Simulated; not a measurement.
# Point defect: Al vacancy in AlAs

Computed with DFT PBE, scalar-relativistic, plane waves, PAW. Run with 420 eV cutoff, 2×2×2 k-mesh, shifted by half a step, Gaussian smearing of 0.01 eV, collinear spin.

Host crystal, relaxed:

```cif
data_structure
_symmetry_space_group_name_H-M 'P 1'
_symmetry_Int_Tables_number 1
_cell_length_a 4.0502
_cell_length_b 4.0502
_cell_length_c 4.0502
_cell_angle_alpha 60.000
_cell_angle_beta 60.000
_cell_angle_gamma 60.000
_cell_volume 46.98
loop_
_atom_site_label
_atom_site_type_symbol
_atom_site_fract_x
_atom_site_fract_y
_atom_site_fract_z
_atom_site_occupancy
Al1 Al 0.00000 0.00000 0.00000 1
As1 As 0.75000 0.75000 0.75000 1
```

Supercell of 32 atoms, rows in host cell vectors: 1 -3 1; 1 1 -3; 1 1 1. Atoms relax at the host's cell, keeping the symmetry that the supercell leaves at the site. The cell is small, so energies carry finite-size errors of tenths of an eV. The host's Kohn–Sham gap is 1.50 eV. Atoms are taken from and returned to the elements' standard states. Charged cells are corrected for image charges with the computed static dielectric tensor (mean 11.6) and aligned with the host's potential at far atoms (alignment terms reach 0.57 eV; the program doubts the alignment in some charges, where it is up to 0.57 eV). No band-filling term is added, and the Fermi level counts from the host's valence band top.

Starting moments were lost in some runs.

Defect: Al vacancy at (0.000, 0.000, 0.000) of the host cell.

**Question.** What is the formation energy of the neutral defect?

**Answer.** 4.18 eV.

**Question.** Does the neutral defect carry a moment, and how do its surroundings relax?

**Answer.** It changes the cell's moment by 1.50 μB (a fraction, from partly filled bands). The nearest neighbours before are 4 As at 2.48 Å; after relaxation the atoms near the site are 4 As at 2.42 Å; the largest move is 0.06 Å.

**Question.** Charges +1, 0, -1, -2, -3 were computed. Which is stable where in the gap?

**Answer.** Among the charges computed the stable one is 0 at the valence band top, changing to -1 at 0.26 eV, changing to -2 at 0.72 eV, changing to -3 at 1.06 eV. In charge +1 the extra carrier would gain by moving to a band edge of the host, so it isn't bound in the gap. In charge +1, -1, -2 the cell has partly filled bands: a level of the defect may be part filled, the carrier may sit in the host's bands, or levels may cross between the k points, so transitions that involve it are doubtful. Without the alignment that the program doubts, the level (0/-1) would lie at -0.02 eV, outside the gap, so these runs don't decide whether the defect changes charge there. Levels between neighbouring charges: (+1/0) -0.17 eV, (0/-1) 0.26 eV, (-1/-2) 0.72 eV, (-2/-3) 1.06 eV.

Cost: 8 of the runs behind this needed 1.9 s to 2.8 min of wall time each (median 97 s), on 1 to 4 threads of Arm Neoverse V1 (where recorded). Of these: PBE single point (32 atoms), 13 s on 4 threads; PBE relaxation (5 runs, 31 atoms), 87 s to 2.8 min each on 4 threads. Launch command of the longest: `dft run input.yaml --threads 4 --pin off --max-ram 6144MiB --backend cpu --events-out ev --progress --plain --runs-dir out`. The times give a sense of scale, and aren't a controlled comparison. Some machines were shared, so the times are rough. The program was a development build.
